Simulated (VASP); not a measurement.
# RuPbO3 (Pm-3m) in VASP: further runs, part 2 of 2

VASP 6.6.1. Earlier steps stand in the parts before.

**3. Band structure, revPBE**

Input file POSCAR:

```
RuPbO3
1.0
    4.0001430000      0.0000000000      0.0000000000
    0.0000000000      4.0001430000      0.0000000000
    0.0000000000      0.0000000000      4.0001430000
Pb Ru O
1 1 3
Direct
    0.5000000000      0.5000000000      0.5000000000
    0.0000000000      0.0000000000      0.0000000000
    0.5000000000      0.0000000000      0.0000000000
    0.0000000000      0.5000000000      0.0000000000
    0.0000000000      0.0000000000      0.5000000000
```

Input file INCAR.step1:

```
SYSTEM = RuPbO3
ALGO = Normal
EDIFF = 1E-6
ENCUT = 520
GGA = RE
ISIF = 2
ISMEAR = -1
LASPH = .True.
LCHARG = .True.
LMAXMIX = 4
LREAL = .False.
LWAVE = .False.
NBANDS = 31
NELM = 80
PREC = Accurate
SIGMA = 0.05
```

Input file KPOINTS.step1:

```
k-points
0
Gamma
  5 5 5
  0 0 0
```

Input file INCAR.step2:

```
SYSTEM = RuPbO3
ALGO = Normal
EDIFF = 1E-6
ENCUT = 520
GGA = RE
ICHARG = 11
ISIF = 2
ISMEAR = 0
LASPH = .True.
LCHARG = .False.
LMAXMIX = 4
LREAL = .False.
LWAVE = .False.
NBANDS = 31
NELM = 80
PREC = Accurate
SIGMA = 0.05
```

Input file KPOINTS.step2:

```
path GXMGRX,MR
15
line-mode
reciprocal
 0.0000000000  0.0000000000  0.0000000000  G
 0.0000000000  0.5000000000  0.0000000000  X

 0.0000000000  0.5000000000  0.0000000000  X
 0.5000000000  0.5000000000  0.0000000000  M

 0.5000000000  0.5000000000  0.0000000000  M
 0.0000000000  0.0000000000  0.0000000000  G

 0.0000000000  0.0000000000  0.0000000000  G
 0.5000000000  0.5000000000  0.5000000000  R

 0.5000000000  0.5000000000  0.5000000000  R
 0.0000000000  0.5000000000  0.0000000000  X

 0.5000000000  0.5000000000  0.0000000000  M
 0.5000000000  0.5000000000  0.5000000000  R
```

Potentials or basis: VASP PAW PBE potentials, release 64 (Pb_d, Ru_pv, O).

The run is started by

```bash
$ cat potpaw_PBE.64/Pb_d/POTCAR potpaw_PBE.64/Ru_pv/POTCAR potpaw_PBE.64/O/POTCAR > POTCAR
$ cp INCAR.step1 INCAR
$ cp KPOINTS.step1 KPOINTS
$ mpirun -np 1 vasp_std > vasp.out
$ cp INCAR.step2 INCAR
$ cp KPOINTS.step2 KPOINTS
$ mpirun -np 1 vasp_std > vasp.out
```

OUTCAR:

```text
SYSTEM = RuPbO3
   EDIFF = 1E-6
   ENCUT = 520
   GGA = RE
   ICHARG = 11
   ISIF = 2
   ISMEAR = 0
   LASPH = .True.
   LREAL = .False.
   NELM = 80
   PREC = Accurate

 ion  position               nearest neighbor table
   1  0.500  0.500  0.500-   3 2.83   4 2.83   5 2.83   3 2.83   4 2.83   3 2.83   5 2.83   3 2.83
                             4 2.83   5 2.83   4 2.83   5 2.83   2 3.46   2 3.46   2 3.46   2 3.46
   2  0.000  0.000  0.000-   3 2.00   4 2.00   5 2.00   5 2.00   4 2.00   3 2.00   1 3.46   1 3.46
[... 1015 lines left out ...]
  -------------------------------------------------------------------------------------
  Total       -0.2129508     -0.2129508     -0.2129508     -0.0000000     -0.0000000     -0.0000000
  in kB       -5.3304441     -5.3304441     -5.3304441     -0.0000000     -0.0000000     -0.0000000
  external PRESSURE =      -5.3304441 kB  Pullay stress =       0.0000000 kB

 VOLUME and BASIS-vectors are now :
 -----------------------------------------------------------------------------
  energy-cutoff  :      520.00
  volume of cell :       64.01
      direct lattice vectors                 reciprocal lattice vectors
     4.000143000  0.000000000  0.000000000     0.249991063  0.000000000  0.000000000
     0.000000000  4.000143000  0.000000000     0.000000000  0.249991063  0.000000000
     0.000000000  0.000000000  4.000143000     0.000000000  0.000000000  0.249991063

 POSITION                                       TOTAL-FORCE (eV/Angst)
 -----------------------------------------------------------------------------------
      2.00007      2.00007      2.00007         0.000000      0.000000      0.000000
      0.00000      0.00000      0.00000         0.000000      0.000000      0.000000
      2.00007      0.00000      0.00000         0.000000      0.000000      0.000000
      0.00000      2.00007      0.00000         0.000000      0.000000      0.000000
      0.00000      0.00000      2.00007         0.000000      0.000000      0.000000
 -----------------------------------------------------------------------------------
    total drift:                                0.000000     -0.000000      0.000000

  FREE ENERGIE OF THE ION-ELECTRON SYSTEM (eV)
  ---------------------------------------------------
  free  energy   TOTEN  =       -30.3593390642 eV

  energy  without entropy=      -30.3400528346  energy(sigma->0) =      -30.34969595
```

OUTCAR.step1:

```text
SYSTEM = RuPbO3
   EDIFF = 1E-6
   ENCUT = 520
   GGA = RE
   ISIF = 2
[... 559 lines left out ...]
      0.00000      0.00000      0.00000         0.000000      0.000000      0.000000
      2.00007      0.00000      0.00000         0.000000      0.000000      0.000000
      0.00000      2.00007      0.00000         0.000000      0.000000      0.000000
      0.00000      0.00000      2.00007         0.000000      0.000000      0.000000
 -----------------------------------------------------------------------------------
    total drift:                                0.000000     -0.000000      0.000000

  FREE ENERGIE OF THE ION-ELECTRON SYSTEM (eV)
  ---------------------------------------------------
  free  energy   TOTEN  =       -30.2170851782 eV

  energy  without entropy=      -30.1529939702  energy(sigma->0) =      -30.18503957
```

OSZICAR.step1:

```text
N       E                     dE             d eps       ncg     rms          rms(c)
DAV:   1     0.544785994651E+03    0.54479E+03   -0.24374E+04   628   0.172E+03
DAV:   2     0.152506789040E+02   -0.52954E+03   -0.49192E+03   698   0.492E+02
DAV:   3    -0.356782257768E+02   -0.50929E+02   -0.49291E+02   720   0.159E+02
DAV:   4    -0.373507731521E+02   -0.16725E+01   -0.16680E+01   739   0.299E+01
DAV:   5    -0.374200284317E+02   -0.69255E-01   -0.69239E-01   842   0.597E+00    0.333E+01
DAV:   6    -0.320949220406E+02    0.53251E+01   -0.43517E+01   727   0.462E+01    0.176E+01
DAV:   7    -0.304346925519E+02    0.16602E+01   -0.11777E+01   699   0.286E+01    0.110E+01
DAV:   8    -0.302168378970E+02    0.21785E+00   -0.12542E+00   796   0.853E+00    0.337E+00
DAV:   9    -0.302209268729E+02   -0.40890E-02   -0.77003E-02   860   0.214E+00    0.876E-01
DAV:  10    -0.302168572798E+02    0.40696E-02   -0.23603E-02   719   0.135E+00    0.241E-01
DAV:  11    -0.302171785793E+02   -0.32130E-03   -0.14016E-03   775   0.362E-01    0.178E-01
DAV:  12    -0.302170884319E+02    0.90147E-04   -0.77460E-04   740   0.202E-01    0.375E-02
DAV:  13    -0.302170871109E+02    0.13210E-05   -0.75706E-05   740   0.624E-02    0.132E-02
DAV:  14    -0.302170855918E+02    0.15192E-05   -0.54389E-06   685   0.239E-02    0.895E-03
DAV:  15    -0.302170851782E+02    0.41358E-06   -0.39613E-06   684   0.125E-02
   1 F= -.30217085E+02 E0= -.30185040E+02  d E =-.640912E-01
```

Wall time 2.5 min (1 thread of Intel Xeon Platinum 8375C at 2.90GHz (Ice Lake), shared host); peak memory 0.28 GiB.

What came out:

- Band gap along the path: none (metal or under the smearing width)

Levels at the corners of the path, in eV from the Fermi level:
| point | band 20 | band 21 | band 22 | band 23 | band 24 | band 25 |
| --- | --- | --- | --- | --- | --- | --- |
| Γ | -2.78 | -2.78 | -2.35 | -2.35 | -2.35 | 0.04 |
| X | -2.65 | -2.35 | -1.64 | 0.04 | 0.06 | 0.06 |
| X | -2.65 | -2.35 | -1.64 | 0.04 | 0.06 | 0.06 |
| M | -3.78 | -1.86 | 0.13 | 0.13 | 0.90 | 1.39 |
| M | -3.78 | -1.86 | 0.13 | 0.13 | 0.90 | 1.39 |
| Γ | -2.78 | -2.78 | -2.35 | -2.35 | -2.35 | 0.04 |
| Γ | -2.78 | -2.78 | -2.35 | -2.35 | -2.35 | 0.04 |
| R | -1.90 | -1.90 | 0.27 | 0.27 | 0.27 | 5.05 |
| R | -1.90 | -1.90 | 0.27 | 0.27 | 0.27 | 5.05 |
| X | -2.65 | -2.35 | -1.64 | 0.04 | 0.06 | 0.06 |
| M | -3.78 | -1.86 | 0.13 | 0.13 | 0.90 | 1.39 |
| R | -1.90 | -1.90 | 0.27 | 0.27 | 0.27 | 5.05 |

Caveat: the log is that of the step along the path at fixed density, whose energy, stress, charges and moments have no meaning; the PAW data sets were made with another functional, which shifts forces and pressure a little; spin-orbit coupling is left out, which moves the levels of the heavy elements.
